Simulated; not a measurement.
Crystal: B2W.

```
W B
1.0
     3.02000    0.00000    0.00000
    -1.51000    2.61540    0.00000
     0.00000    0.00000    3.05000
W B
1 2
Cartesian
  0.0000 0.0000 0.0000
  1.5100 0.8718 1.5250
  0.0000 1.7436 1.5250
```

Base run:

| Item | Value |
| --- | --- |
| Program | unnamed code |
| Functional | PBEsol |
| Potentials or basis | all-electron LAPW, scalar-relativistic |
| Cutoff | 314 eV |
| Density cutoff | 1258 eV |
| Basis error allowed | 0.001 eV/atom |
| k mesh | 10 × 10 × 9 |
| Occupations | fermi-dirac, width 0.05 eV |
| Spin | no spin polarisation |

Its results: pressure 29.6 GPa.

The run is repeated on the same cell with these changes: functional from PBEsol to LDA; basis error allowed from 0.001 eV/atom to 0.002 eV/atom. What comes out?

Pressure 22.1 GPa.

Caveats: the pressure on the cell as given is tens of GPa (some runs).

Not every run made on this cell is shown here.

Wall-clock times with 3 atoms in the input: LDA band structure, 17 s; PBEsol single point, 21 s. They ran on 2 threads of Arm Neoverse V1. Each time covers all that its run computed. The hosts were shared, so the times are rough. The program was a development build.
